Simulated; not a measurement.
Calculated 181Ta nuclear quadrupole resonance for Ta2O5

Cell: a Materials Project structure (computed, not necessarily an observed phase), taken as it stands.

Space group Pbam (No. 55); a = 5.9983, b = 10.4070, c = 3.6819 Å.

```csv
site,Wyckoff,site symmetry,x,y,z
Ta,4h,..m,0.2127,0.8617,0.5000
O5,4g,..m,0.2865,0.9016,0.0000
O9,4h,..m,0.5271,0.7783,0.5000
O13,2b,..2/m,0.0000,0.0000,0.5000
```

One atom of each set is listed.

Computed with an electronic-structure code: DFT, PBE, plane waves and PAW (field gradients read without the response of the frozen cores, which leaves them typically 4 to 6 % off), scalar-relativistic, 420 eV cutoff, Γ-centred 4×3×7 k-points, Fermi–Dirac smearing 0.02 eV.

181Ta: I = 7/2, Q = 3170 mb (year-2017 value). Static lattice, zero field.

Problem. At which frequencies do the 181Ta NQR lines lie?

Solution. For I = 7/2 and η = 0 the lines are |C_Q|/14 times 1, 2 and 3; η shifts the lowest up most. At large η the states mix, and weaker lines appear at sums of the main ones; lines under 5 % of the strongest are left out.

| site | atoms | V_zz (10²¹ V/m²) | C_Q (MHz) | η | line frequencies (MHz) |
| --- | --- | --- | --- | --- | --- |
| Ta | 4 | 29.5 | 2263 | 0.60 | 295.1, 301.0, 466.6, 596.1 |

At Ta V_zz points along its shortest bond, to O (within 1°).

The largest force is 0.3 eV/Å, so the atoms aren't at the calculated equilibrium and relaxing them would move these values. Without spin–orbit coupling the gradients at and beside Ta can be off by some per cent, at some sites by more.

Time and hardware: the run behind this (14 atoms in its input) took 29 s of wall time on one thread of Intel Xeon Platinum 8488C (Sapphire Rapids), with a peak memory of 0.65 GiB. Command: `dft run input.yaml --threads 1 --pin off --max-ram 3072MiB --backend cpu --events-out ev --progress --plain --runs-dir out`. The host was shared, so the time is rough. The program was a development build.
